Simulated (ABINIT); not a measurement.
The system is CrB2.

```
Cr B
1.0
     2.97000    0.00000    0.00000
    -1.48500    2.57210    0.00000
     0.00000    0.00000    3.07000
Cr B
1 2
Cartesian
  0.0000 0.0000 0.0000
  1.4850 0.8574 1.5350
  0.0000 1.7147 1.5350
```

Base run:

```yaml
Program: ABINIT 10.8.3 (patched build)
Functional: LDA
Potentials_or_basis: JTH PAW LDA v2.0
Cutoff: 626 eV
k_mesh: 8 × 8 × 7
Occupations: fermi-dirac, width 0.05 eV
Spin: collinear spin, ferromagnetic start
Starting_moments: "[3.0, 0.0, 0.0] μB"
```

Its results: band gap on the k mesh none (metal or under the smearing width); pressure -18.4 GPa; net moment 0.81 μB per cell; site moments Cr +0.78; B -0.01 μB.

**Question.** The run is repeated on the same cell with these changes: k mesh from 8 × 8 × 7 to 4 × 4 × 4. What comes out?

**Answer.** Band gap on the k mesh none (metal or under the smearing width); pressure -20.6 GPa; net moment 0.35 μB per cell; site moments Cr +0.30; B +0.01 μB.

Caveats: some runs use coarse meshes; so large a pressure means that the cell lies far from this level's equilibrium, or that cutoff or potentials fall short; a cell with one magnetic atom can't hold antiferromagnetic order, which such compounds often take (some runs).

Not every run made on this cell is shown here.

Of two timed runs behind this (LDA single point; inputs of 3 atoms), the shorter needed 17 s of wall time and the longer 50 s, on one thread of Arm Neoverse V1. Launch command: `abinit run.abi > log 2>&1`. The hosts were shared, so the times are rough.
